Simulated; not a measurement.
# Sn2Pt: single point with PBE

The system is Sn2Pt.

```
Pt Sn
1.0
     0.00000    3.21250    3.21250
     3.21250    0.00000    3.21250
     3.21250    3.21250    0.00000
Pt Sn
1 2
Direct
  0.00000 0.00000 0.00000
  0.75000 0.75000 0.75000
  0.25000 0.25000 0.25000
```

```
Program             : unnamed code
Task                : single point
Functional          : PBE
Potentials or basis : built-in PAW
Cutoff              : 420 eV (not typed: the program's choice for these potentials)
k mesh              : 7 × 7 × 7
Occupations         : gaussian, width 0.014 eV
Spin                : no spin polarisation
```

The pressure is 6.5 GPa and the band gap on the k mesh is none (metal or under the smearing width).

Levels at points of the mesh, in eV from the Fermi level:
```csv
k point,band 21,band 22,band 23,band 24,band 25,band 26
"(0.00, 0.00, 0.00)",-2.98,2.32,2.32,2.32,2.63,2.63
```

It took 0.52 s on 2 threads of AMD EPYC 9R45 96-Core Processor (Zen 5) (shared host), peak memory 0.38 GiB.

The run has no spin-orbit coupling, so splittings on Pt are missing.
